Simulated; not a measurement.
# LaS (rocksalt): zero-pressure volume and bulk modulus with PBE + D3(BJ)

Aim: take the cell of LaS (rocksalt) to zero pressure with PBE + D3(BJ), then fit an equation of state.

Computed with an electronic-structure code (DFT PBE + D3(BJ), scalar-relativistic, plane waves, PAW, unless a step's input says otherwise).

1 further run of the same task is left out (it didn't finish).

**Experimental background.**

Synchrotron X-ray diffraction on LaS powder at ambient pressure gives a cubic lattice constant of 5.852 Å [5]. A polycrystalline, partly amorphous film about 1 micron thick, grown on Si(100) by pulsed laser deposition at 100 °C, gives 5.863 ± 0.007 Å by X-ray diffraction, which its source calls close to the bulk value of 5.857 ± 0.002 Å [4]. The powder value is the better reference for the bulk crystal. Compiled densities are 5.61 g/cm³ (X-ray, from work of 1964) [7], 5.75 g/cm³ [6] and 5.86 g/cm³ (X-ray, from work of 1957) [8]. The powder lattice constant implies about 5.7 g/cm³, so the first is about 1% low and the last, about 3% high, is doubtful. The compiled linear thermal expansion coefficient is 11.6 × 10⁻⁶ /K at room temperature [3]. Under pressure, powder in a diamond anvil cell transforms from the NaCl type to the CsCl type at 27–28 GPa, as seen by synchrotron diffraction [5].

Raman scattering at 295 K, excited at 488 nm in a polycrystalline film on InP(100), shows a disorder-induced acoustic peak at about 86 cm⁻¹ and a shoulder at about 108 cm⁻¹ [4]. With the help of neutron-measured phonon dispersion, the peak is assigned primarily to transverse and longitudinal acoustic phonons at X and K, and the shoulder mainly to those at L [4]. Both therefore belong beside calculated zone-boundary acoustic frequencies, not zone-centre modes. Reference works give a standard formation enthalpy of −456.0 kJ/mol [1, 2], a standard entropy of 73.2 J/(mol K) [2] and a molar heat capacity of 59.0 J/(K mol) at 298.15 K [1]. The heat capacity is doubtful, as it lies well above the Dulong–Petit limit of roughly 50 J/(K mol) for two atoms per formula unit, and LaS has no 4f electrons to account for the excess. Rare-earth monosulfides can depart from 1:1 stoichiometry, and these compiled figures are not fine tests of a calculation.

Sources

[1] a printed reference work, on standard thermochemical properties of inorganic substances
[2] a printed reference work, on standard thermodynamic properties of inorganic substances
[3] a printed reference work, on thermal expansion coefficients of inorganic crystals
[4] "Rare-earth monosulfides as durable and efficient cold cathodes" (2011, arXiv:1107.2547)
[5] "Elastic constants and high-pressure structural transitions in lanthanum monochalcogenides from experiment and theory" (2007, arXiv:cond-mat/0701778)
[6] a printed reference work, on gas porosity and non-metallic inclusions in castings
[7] a printed reference work, on densities of silicides, phosphides and sulfides
[8] a printed reference work, on densities of refractory silicides, phosphides and sulfides

Compared below:

“Elastic constants and high-pressure structural transitions in lanthanum monochalcogenides from experiment and theory”, 2007, arxiv:cond-mat/0701778 reports, for a powder of LaS: lattice constant a 5.852 Å.

How close the calculation comes is told below.

### 1 Starting point

The structure is cubic, space group Fm-3m (No. 225). The conventional cell has a = 5.842 Å, b = 5.842 Å, c = 5.842 Å, α = 90.00°, β = 90.00°, γ = 90.00°. La (site symmetry m-3m) has 6 S at 2.92 Å as nearest neighbours. S (site symmetry m-3m) is surrounded by 6 La at 2.92 Å.

As a file:

```cif
data_structure
_symmetry_space_group_name_H-M 'P 1'
_symmetry_Int_Tables_number 1
_cell_length_a 4.1309
_cell_length_b 4.1309
_cell_length_c 4.1309
_cell_angle_alpha 60.000
_cell_angle_beta 60.000
_cell_angle_gamma 60.000
_cell_volume 49.85
loop_
_atom_site_label
_atom_site_type_symbol
_atom_site_fract_x
_atom_site_fract_y
_atom_site_fract_z
_atom_site_occupancy
La1 La 0.50000 0.50000 0.50000 1
S1 S 0.00000 0.00000 0.00000 1
```

At PBE, an earlier run found 1.78 GPa for this cell of 24.923 Å³/atom (8×8×8 mesh), metallic.

### 2 At the given cell

input.yaml reads:

```yaml
crystal:
  lattice:
    - [0.0, 2.9210009391, 2.9210009391]
    - [2.9210009391, 0.0, 2.9210009391]
    - [2.9210009391, 2.9210009391, 0.0]
  atoms:
    - { symbol: La, position: [0.5, 0.5, 0.5] }
    - { symbol: S, position: [0.0, 0.0, 0.0] }
basis:
  ecutwfc: 420
  ecutrho_ratio: 4
kpoints:
  mp_grid: { grid: [8, 8, 8] }
hamiltonian:
  xc: pbe
  dispersion: d3bj
scf:
  occupations: { method: gaussian, width: 0.05 }
output:
  forces: true
  stress: true
  eigenvalues: true
```

Started as:

```bash
$ dft run input.yaml --threads 4 --pin off --max-ram 6144MiB --backend cpu --events-out ev --progress --plain --runs-dir out
```

The log of the run, cut to the lines that bear on the results:

```text
Warning: RAYON_NUM_THREADS=4 ignored (pool sized by the plan → 4); use --threads N
[...]
Pseudopotentials: kind: paw
Pseudopotential: La, paw, valence charge 11, recommended cutoff 420 eV (normal), La.paw
Pseudopotential: S, paw, valence charge 6, recommended cutoff 420 eV (normal), S.paw
Functional definition: PBE
[...]
Crystal: 2 atoms, lattice volume = 49.845 Å³
Basis set: ecut = 420 eV, 941 PW (Γ), exchange–correlation on 60×60×60 points (8 copies of the dense FFT grid, shifted against one another)
Bands: 13, of which v1, the nominal top of the filled ones, is band 9 counted from 1 (8 counted from 0)
Symmetry: 48 space group operations
Space group: Fm-3m (ITA 225), of the structure as read, at distance tolerance 3.7e-5 Å
k-points: 29 of 512
[...]
SCF iter   1: F=—  HF=-7157.314493 eV  |F-HF|=—  |Δ(HF+E_count)|=         —  Δρ=1.13e-3  dr2=4.76e-4  ethr=1.77e-3  ⟨swp⟩=4.4  Hψ=1889  notcnv=0
[...]
SCF iter   6: F=-7157.313660 eV  HF=-7157.313660 eV  |F-HF|=2.74e-9  |Δ(HF+E_count)|=   5.00e-7  Δρ=8.21e-6  dr2=1.47e-8  ethr=5.88e-10  ⟨swp⟩=5.7  Hψ=1733  notcnv=0
[...]
SCF converged after 6 iterations
Free energy (F): -7157.313660 eV
[...]
E sigma→0 (E₀):  -7157.312207 eV
Entropy (-TS):   -0.002907 eV (-1.453 meV/atom)
Fermi energy:    11.844538 eV
[...]
--- Forces (eV/Å), atoms counted from 1 ---
  atom   1  La     0.00000000    -0.00000000     0.00000000
  atom   2  S     -0.00000000     0.00000000    -0.00000000
[...]
--- Stress (GPa, compression-positive) ---
       -1.000593       0.000000       0.000000
       -0.000000      -1.000593       0.000000
       -0.000000      -0.000000      -1.000593
  P = ⅓ Tr σ = -1.0006 GPa (-10.006 kbar)
--- Band table (eV; the first three rows and the last of 29) ---
  k-point 0: bands = ["-21.2164", "-4.7274", "-4.7274", "-4.7274", "-2.1047", "8.5510", "8.5510", "8.5510", "12.0268", "12.0268", "12.0268", "13.0009", "13.0009"]
[...]
```

It took 0.4 s on 4 threads of Arm Neoverse V2, shared host; peak memory 0.33 GiB.

Read off: volume 24.923 Å³/atom, pressure -1.00 GPa, no gap.

### 3 Stepping to 24.756 Å³/atom

Changes to input.yaml since step 2:

```diff
@@ -2,5 +2,5 @@
   lattice:
-    - [0.0, 2.9210009391, 2.9210009391]
-    - [2.9210009391, 0.0, 2.9210009391]
-    - [2.9210009391, 2.9210009391, 0.0]
+    - [0.0, 2.9144914814, 2.9144914814]
+    - [2.9144914814, 0.0, 2.9144914814]
+    - [2.9144914814, 2.9144914814, 0.0]
   atoms:
```

Started as:

```bash
$ dft run input.yaml --threads 4 --pin off --max-ram 6144MiB --backend cpu --events-out ev --progress --plain --runs-dir out
```

The log of the run, cut to the lines that bear on the results:

```text
Warning: RAYON_NUM_THREADS=4 ignored (pool sized by the plan → 4); use --threads N
[...]
[... 4 set-up lines as earlier in the session ...]
[...]
Crystal: 2 atoms, lattice volume = 49.513 Å³
Basis set: ecut = 420 eV, 941 PW (Γ), exchange–correlation on 60×60×60 points (8 copies of the dense FFT grid, shifted against one another)
Bands: 13, of which v1, the nominal top of the filled ones, is band 9 counted from 1 (8 counted from 0)
[... 2 set-up lines as earlier in the session ...]
k-points: 29 of 512
[...]
SCF iter   1: F=—  HF=-7157.316087 eV  |F-HF|=—  |Δ(HF+E_count)|=         —  Δρ=1.10e-3  dr2=4.36e-4  ethr=1.77e-3  ⟨swp⟩=4.4  Hψ=1886  notcnv=0
[...]
SCF iter   6: F=-7157.315162 eV  HF=-7157.315162 eV  |F-HF|=3.44e-9  |Δ(HF+E_count)|=   3.58e-7  Δρ=7.74e-6  dr2=1.98e-8  ethr=5.88e-10  ⟨swp⟩=5.6  Hψ=1608  notcnv=0
[...]
SCF converged after 6 iterations
Free energy (F): -7157.315162 eV
[...]
E sigma→0 (E₀):  -7157.313716 eV
Entropy (-TS):   -0.002893 eV (-1.446 meV/atom)
Fermi energy:    11.928563 eV
[...]
--- Forces (eV/Å), atoms counted from 1 ---
  atom   1  La     0.00000000    -0.00000000    -0.00000000
  atom   2  S     -0.00000000     0.00000000     0.00000000
[...]
--- Stress (GPa, compression-positive) ---
       -0.442330       0.000000       0.000000
        0.000000      -0.442330       0.000000
        0.000000      -0.000000      -0.442330
  P = ⅓ Tr σ = -0.4423 GPa (-4.423 kbar)
--- Band table (eV; the first three rows and the last of 29) ---
  k-point 0: bands = ["-21.1094", "-4.6183", "-4.6183", "-4.6183", "-2.0300", "8.6355", "8.6355", "8.6355", "12.1095", "12.1095", "12.1095", "13.0913", "13.0913"]
[...]
```

Wall time 0.4 s (4 threads of Arm Neoverse V2, shared host); peak memory 0.33 GiB.

This gives: volume 24.756 Å³/atom, pressure -0.44 GPa, no gap.

### 4 Stepping to 24.629 Å³/atom

Changes to input.yaml since step 3:

```diff
@@ -2,5 +2,5 @@
   lattice:
-    - [0.0, 2.9144914814, 2.9144914814]
-    - [2.9144914814, 0.0, 2.9144914814]
-    - [2.9144914814, 2.9144914814, 0.0]
+    - [0.0, 2.9094794322, 2.9094794322]
+    - [2.9094794322, 0.0, 2.9094794322]
+    - [2.9094794322, 2.9094794322, 0.0]
   atoms:
```

Started as:

```bash
$ dft run input.yaml --threads 4 --pin off --max-ram 6144MiB --backend cpu --events-out ev --progress --plain --runs-dir out
```

The log of the run, cut to the lines that bear on the results:

```text
Warning: RAYON_NUM_THREADS=4 ignored (pool sized by the plan → 4); use --threads N
[...]
[... 4 set-up lines as earlier in the session ...]
[...]
Crystal: 2 atoms, lattice volume = 49.258 Å³
Basis set: ecut = 420 eV, 941 PW (Γ), exchange–correlation on 60×60×60 points (8 copies of the dense FFT grid, shifted against one another)
Bands: 13, of which v1, the nominal top of the filled ones, is band 9 counted from 1 (8 counted from 0)
[... 2 set-up lines as earlier in the session ...]
k-points: 29 of 512
[...]
SCF iter   1: F=—  HF=-7157.316267 eV  |F-HF|=—  |Δ(HF+E_count)|=         —  Δρ=1.10e-3  dr2=4.12e-4  ethr=1.77e-3  ⟨swp⟩=4.4  Hψ=1893  notcnv=0
[...]
SCF iter   6: F=-7157.315512 eV  HF=-7157.315512 eV  |F-HF|=2.13e-9  |Δ(HF+E_count)|=   3.06e-7  Δρ=9.21e-6  dr2=1.37e-8  ethr=5.88e-10  ⟨swp⟩=5.5  Hψ=1587  notcnv=0
[...]
SCF converged after 6 iterations
Free energy (F): -7157.315512 eV
[...]
E sigma→0 (E₀):  -7157.314071 eV
Entropy (-TS):   -0.002881 eV (-1.441 meV/atom)
Fermi energy:    11.993636 eV
[...]
--- Forces (eV/Å), atoms counted from 1 ---
  atom   1  La     0.00000000    -0.00000000    -0.00000000
  atom   2  S     -0.00000000    -0.00000000    -0.00000000
[...]
--- Stress (GPa, compression-positive) ---
        0.000160      -0.000000       0.000000
        0.000000       0.000160      -0.000000
       -0.000000      -0.000000       0.000160
  P = ⅓ Tr σ = 0.0002 GPa (0.002 kbar)
--- Band table (eV; the first three rows and the last of 29) ---
  k-point 0: bands = ["-21.0265", "-4.5338", "-4.5338", "-4.5338", "-1.9721", "8.7010", "8.7010", "8.7010", "12.1736", "12.1736", "12.1736", "13.1614", "13.1614"]
[...]
```

Wall time 0.4 s (4 threads of Arm Neoverse V2, shared host); peak memory 0.33 GiB.

In short: volume 24.629 Å³/atom, pressure 0.00 GPa, no gap.

### 5 Volume × 0.98 of the new zero

Changes to input.yaml since step 4:

```diff
@@ -2,5 +2,5 @@
   lattice:
-    - [0.0, 2.9094794322, 2.9094794322]
-    - [2.9094794322, 0.0, 2.9094794322]
-    - [2.9094794322, 2.9094794322, 0.0]
+    - [0.0, 2.8899521362, 2.8899521362]
+    - [2.8899521362, 0.0, 2.8899521362]
+    - [2.8899521362, 2.8899521362, 0.0]
   atoms:
```

Started as:

```bash
$ dft run input.yaml --threads 4 --pin off --max-ram 6144MiB --backend cpu --events-out ev --progress --plain --runs-dir out
```

The log of the run, cut to the lines that bear on the results:

```text
Warning: RAYON_NUM_THREADS=4 ignored (pool sized by the plan → 4); use --threads N
[...]
[... 4 set-up lines as earlier in the session ...]
[...]
Crystal: 2 atoms, lattice volume = 48.273 Å³
Basis set: ecut = 420 eV, 941 PW (Γ), exchange–correlation on 60×60×60 points (8 copies of the dense FFT grid, shifted against one another)
Bands: 13, of which v1, the nominal top of the filled ones, is band 9 counted from 1 (8 counted from 0)
[... 1 set-up line as earlier in the session ...]
Space group: Fm-3m (ITA 225), of the structure as read, at distance tolerance 3.6e-5 Å
k-points: 29 of 512
[...]
SCF iter   1: F=—  HF=-7157.310743 eV  |F-HF|=—  |Δ(HF+E_count)|=         —  Δρ=1.05e-3  dr2=2.99e-4  ethr=1.77e-3  ⟨swp⟩=4.4  Hψ=1903  notcnv=0
[...]
SCF iter   6: F=-7157.309982 eV  HF=-7157.309982 eV  |F-HF|=2.81e-10  |Δ(HF+E_count)|=   1.75e-8  Δρ=9.87e-7  dr2=3.97e-10  ethr=8.24e-11  ⟨swp⟩=3.5  Hψ=1389  notcnv=0
[...]
SCF converged after 6 iterations
Free energy (F): -7157.309982 eV
[...]
E sigma→0 (E₀):  -7157.308564 eV
Entropy (-TS):   -0.002836 eV (-1.418 meV/atom)
Fermi energy:    12.250464 eV
[...]
--- Forces (eV/Å), atoms counted from 1 ---
  atom   1  La     0.00000000    -0.00000000     0.00000000
  atom   2  S     -0.00000000     0.00000000     0.00000000
[...]
--- Stress (GPa, compression-positive) ---
        1.833175      -0.000000      -0.000000
        0.000000       1.833175       0.000000
        0.000000       0.000000       1.833175
  P = ⅓ Tr σ = 1.8332 GPa (18.332 kbar)
--- Band table (eV; the first three rows and the last of 29) ---
  k-point 0: bands = ["-20.6999", "-4.2001", "-4.2001", "-4.2001", "-1.7416", "8.9610", "8.9610", "8.9610", "12.4263", "12.4263", "12.4263", "13.4382", "13.4382"]
[...]
```

Wall time 0.4 s (4 threads of Arm Neoverse V2, shared host); peak memory 0.33 GiB.

In short: volume 24.136 Å³/atom, pressure 1.83 GPa, metallic.

### 6 Volume × 1.02 of the new zero

Changes to input.yaml since step 5:

```diff
@@ -2,5 +2,5 @@
   lattice:
-    - [0.0, 2.8899521362, 2.8899521362]
-    - [2.8899521362, 0.0, 2.8899521362]
-    - [2.8899521362, 2.8899521362, 0.0]
+    - [0.0, 2.9287480695, 2.9287480695]
+    - [2.9287480695, 0.0, 2.9287480695]
+    - [2.9287480695, 2.9287480695, 0.0]
   atoms:
```

Started as:

```bash
$ dft run input.yaml --threads 4 --pin off --max-ram 6144MiB --backend cpu --events-out ev --progress --plain --runs-dir out
```

The log of the run, cut to the lines that bear on the results:

```text
Warning: RAYON_NUM_THREADS=4 ignored (pool sized by the plan → 4); use --threads N
[...]
[... 4 set-up lines as earlier in the session ...]
[...]
Crystal: 2 atoms, lattice volume = 50.243 Å³
Basis set: ecut = 420 eV, 941 PW (Γ), exchange–correlation on 60×60×60 points (8 copies of the dense FFT grid, shifted against one another)
Bands: 13, of which v1, the nominal top of the filled ones, is band 9 counted from 1 (8 counted from 0)
[... 2 set-up lines as earlier in the session ...]
k-points: 29 of 512
[...]
SCF iter   1: F=—  HF=-7157.311024 eV  |F-HF|=—  |Δ(HF+E_count)|=         —  Δρ=1.14e-3  dr2=5.10e-4  ethr=1.77e-3  ⟨swp⟩=4.4  Hψ=1892  notcnv=0
[...]
SCF iter   6: F=-7157.310376 eV  HF=-7157.310376 eV  |F-HF|=4.95e-9  |Δ(HF+E_count)|=   4.92e-7  Δρ=5.55e-6  dr2=7.89e-9  ethr=5.88e-10  ⟨swp⟩=5.7  Hψ=1759  notcnv=0
[...]
SCF converged after 6 iterations
Free energy (F): -7157.310376 eV
[...]
E sigma→0 (E₀):  -7157.308915 eV
Entropy (-TS):   -0.002923 eV (-1.462 meV/atom)
Fermi energy:    11.745269 eV
[...]
--- Forces (eV/Å), atoms counted from 1 ---
  atom   1  La     0.00000000    -0.00000000     0.00000000
  atom   2  S     -0.00000000     0.00000000     0.00000000
[...]
--- Stress (GPa, compression-positive) ---
       -1.641501       0.000000       0.000000
       -0.000000      -1.641501       0.000000
        0.000000       0.000000      -1.641501
  P = ⅓ Tr σ = -1.6415 GPa (-16.415 kbar)
--- Band table (eV; the first three rows and the last of 29) ---
  k-point 0: bands = ["-21.3429", "-4.8562", "-4.8562", "-4.8562", "-2.1925", "8.4515", "8.4515", "8.4515", "11.9291", "11.9291", "11.9291", "12.8940", "12.8940"]
[...]
```

Wall time 0.4 s (4 threads of Arm Neoverse V2, shared host); peak memory 0.33 GiB.

Result: volume 25.122 Å³/atom, pressure -1.64 GPa, metallic.

### 7 Volume × 0.96 of the new zero

Changes to input.yaml since step 6:

```diff
@@ -2,5 +2,5 @@
   lattice:
-    - [0.0, 2.9287480695, 2.9287480695]
-    - [2.9287480695, 0.0, 2.9287480695]
-    - [2.9287480695, 2.9287480695, 0.0]
+    - [0.0, 2.8701573223, 2.8701573223]
+    - [2.8701573223, 0.0, 2.8701573223]
+    - [2.8701573223, 2.8701573223, 0.0]
   atoms:
```

Started as:

```bash
$ dft run input.yaml --threads 4 --pin off --max-ram 6144MiB --backend cpu --events-out ev --progress --plain --runs-dir out
```

The log of the run, cut to the lines that bear on the results:

```text
Warning: RAYON_NUM_THREADS=4 ignored (pool sized by the plan → 4); use --threads N
[...]
[... 4 set-up lines as earlier in the session ...]
[...]
Crystal: 2 atoms, lattice volume = 47.288 Å³
Basis set: ecut = 420 eV, 941 PW (Γ), exchange–correlation on 60×60×60 points (8 copies of the dense FFT grid, shifted against one another)
Bands: 13, of which v1, the nominal top of the filled ones, is band 9 counted from 1 (8 counted from 0)
[... 2 set-up lines as earlier in the session ...]
k-points: 29 of 512
[...]
SCF iter   1: F=—  HF=-7157.293421 eV  |F-HF|=—  |Δ(HF+E_count)|=         —  Δρ=1.01e-3  dr2=2.02e-4  ethr=1.77e-3  ⟨swp⟩=4.5  Hψ=1914  notcnv=0
[...]
SCF iter   6: F=-7157.292534 eV  HF=-7157.292534 eV  |F-HF|=1.70e-10  |Δ(HF+E_count)|=   1.81e-8  Δρ=2.21e-6  dr2=9.31e-10  ethr=1.13e-10  ⟨swp⟩=3.6  Hψ=1278  notcnv=0
[...]
SCF converged after 6 iterations
Free energy (F): -7157.292534 eV
[...]
E sigma→0 (E₀):  -7157.291140 eV
Entropy (-TS):   -0.002788 eV (-1.394 meV/atom)
Fermi energy:    12.516273 eV
[...]
--- Forces (eV/Å), atoms counted from 1 ---
  atom   1  La     0.00000000     0.00000000     0.00000000
  atom   2  S     -0.00000000     0.00000000    -0.00000000
[...]
--- Stress (GPa, compression-positive) ---
        3.880095       0.000000       0.000000
       -0.000000       3.880095      -0.000000
       -0.000000      -0.000000       3.880095
  P = ⅓ Tr σ = 3.8801 GPa (38.801 kbar)
--- Band table (eV; the first three rows and the last of 29) ---
  k-point 0: bands = ["-20.3625", "-3.8546", "-3.8546", "-3.8546", "-1.5000", "9.2320", "9.2320", "9.2320", "12.6879", "12.6879", "12.6879", "13.7249", "13.7249"]
[...]
```

Run time: 0.4 s. Hardware: 4 threads of Arm Neoverse V2, shared host; peak memory 0.33 GiB.

This gives: volume 23.644 Å³/atom, pressure 3.88 GPa, a metal on this mesh.

### 8 Volume × 1.04 of the new zero

Changes to input.yaml since step 7:

```diff
@@ -2,5 +2,5 @@
   lattice:
-    - [0.0, 2.8701573223, 2.8701573223]
-    - [2.8701573223, 0.0, 2.8701573223]
-    - [2.8701573223, 2.8701573223, 0.0]
+    - [0.0, 2.947766447, 2.947766447]
+    - [2.947766447, 0.0, 2.947766447]
+    - [2.947766447, 2.947766447, 0.0]
   atoms:
```

Started as:

```bash
$ dft run input.yaml --threads 4 --pin off --max-ram 6144MiB --backend cpu --events-out ev --progress --plain --runs-dir out
```

The log of the run, cut to the lines that bear on the results:

```text
Warning: RAYON_NUM_THREADS=4 ignored (pool sized by the plan → 4); use --threads N
[...]
[... 4 set-up lines as earlier in the session ...]
[...]
Crystal: 2 atoms, lattice volume = 51.228 Å³
Basis set: ecut = 420 eV, 965 PW (Γ), exchange–correlation on 60×60×60 points (8 copies of the dense FFT grid, shifted against one another)
Bands: 13, of which v1, the nominal top of the filled ones, is band 9 counted from 1 (8 counted from 0)
[... 2 set-up lines as earlier in the session ...]
k-points: 29 of 512
[...]
SCF iter   1: F=—  HF=-7157.296347 eV  |F-HF|=—  |Δ(HF+E_count)|=         —  Δρ=1.21e-3  dr2=6.26e-4  ethr=1.77e-3  ⟨swp⟩=4.3  Hψ=1899  notcnv=0
[...]
SCF iter   6: F=-7157.295680 eV  HF=-7157.295680 eV  |F-HF|=1.75e-9  |Δ(HF+E_count)|=   2.62e-7  Δρ=2.58e-6  dr2=2.31e-9  ethr=4.84e-10  ⟨swp⟩=3.8  Hψ=1482  notcnv=0
[...]
SCF converged after 6 iterations
Free energy (F): -7157.295680 eV
[...]
E sigma→0 (E₀):  -7157.294199 eV
Entropy (-TS):   -0.002962 eV (-1.481 meV/atom)
Fermi energy:    11.504930 eV
[...]
--- Forces (eV/Å), atoms counted from 1 ---
  atom   1  La     0.00000000     0.00000000    -0.00000000
  atom   2  S     -0.00000000    -0.00000000     0.00000000
[...]
--- Stress (GPa, compression-positive) ---
       -3.110874      -0.000000       0.000000
        0.000000      -3.110874      -0.000000
       -0.000000      -0.000000      -3.110874
  P = ⅓ Tr σ = -3.1109 GPa (-31.109 kbar)
--- Band table (eV; the first three rows and the last of 29) ---
  k-point 0: bands = ["-21.6495", "-5.1680", "-5.1680", "-5.1680", "-2.4033", "8.2119", "8.2119", "8.2119", "11.6926", "11.6926", "11.6926", "12.6355", "12.6355"]
[...]
```

Run time: 0.42 s. Hardware: 4 threads of Arm Neoverse V2, shared host; peak memory 0.34 GiB.

In short: volume 25.614 Å³/atom, pressure -3.11 GPa, a metal on this mesh.

### 9 Energy and pressure against volume

Energies have the smearing extrapolated to zero and count from the lowest point.

| volume (Å³/atom) | energy (meV/atom) | pressure (GPa) |
| --- | --- | --- |
| 23.644 | 11.47 | 3.88 |
| 24.136 | 2.75 | 1.83 |
| 24.629 | 0.00 | 0.00 |
| 25.122 | 2.58 | -1.64 |
| 25.614 | 9.94 | -3.11 |

volume (Å³/atom), energy (meV/atom) and a bar:
```
    23.64       11.5 ##############################
    24.14        2.8 #######
    24.63        0.0 
    25.12        2.6 #######
    25.61        9.9 ##########################
```

### 10 Results

| quantity | value |
| --- | --- |
| V0 | 24.628 Å³/atom |
| B0 | 87 GPa |
| gap on the mesh | none (metal) |
| dispersion energy | -416 meV/atom |
| time in all | 2.8 s |

PBE + D3(BJ) puts the minimum at 24.63 Å³/atom, -1.2 % from the cell given, which stood at 1.8 GPa under PBE, with a bulk modulus of 87 GPa. Measured lattice constant a of LaS: 5.852 Å (powder; “Elastic constants and high-pressure structural transitions in lanthanum monochalcogenides from experiment and theory”, 2007, arxiv:cond-mat/0701778). This calculation gives 5.819 Å (-0.6 %). The calculation is for 0 K without zero-point motion. Spin polarisation wasn't allowed in this run.
